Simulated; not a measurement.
# TiPbO3: strain energy, fitted

TiPbO3, Pm-3m, a = 3.967 Å. The structure is a Materials Project entry; whether it is the stable form wasn't checked. The program: PBE, PAW, 420 eV, Γ-centred 8×8×8 mesh on 5 atoms, Gaussian smearing 0.02 eV; no spin polarisation. Series: uniaxial strain along c, with a, b and atoms relaxed; x is the strain in per cent. y is the free energy over the unstrained cell, V0 = 12.481 Å³/atom.

| x (%) | y (meV/atom) |
| --- | --- |
| -4.5 | 20.12 |
| -3.0 | 8.36 |
| -1.5 | 1.94 |
| 0.0 | 0.00 |
| 1.5 | 1.74 |
| 3.0 | 6.58 |
| 4.5 | ? |

Task: Fit y = c2 x² + c3 x³ to the other rows, turn c2 into a modulus, and predict the missing energy.

Result: Least squares on the rows shown. y = 0.83357 x² − 0.035157 x³. In eV per unit strain² c2 is 8.336; this is Young's modulus along the axis (E = ½ Y V0 ε²): 2 × 8.336 × 160.2 / (12.481) = 214 GPa. At x = 4.5 the fit asked for gives 13.68 meV/atom. The run gave 14.07 meV/atom, so the fit is 0.39 meV/atom too low, 1.9 % of the span of the series, against an rms of 0.05 meV/atom on the fitted rows. The row lies outside the fitted range. With a term in x⁴ added, a fit to the same known rows predicts 14.13 meV/atom, so most of the miss is curvature that the known rows already hold.

Spin–orbit coupling is left out, which can shift energies with elements as heavy as these.

Symmetry holds off the tilts and polar distortions that many cubic perovskites undergo.

Cost: 14 of the runs behind this (inputs of 5 atoms) took 1.7 to 24 s of wall time each (median 6.8 s), on one thread of Intel Xeon 6975P-C (Granite Rapids). Of these: PBE single point, 1.7 s; PBE cell relaxation (6 runs), 15 to 24 s each. Each time covers all that its run computed. The hosts were shared, and the program was a development build.
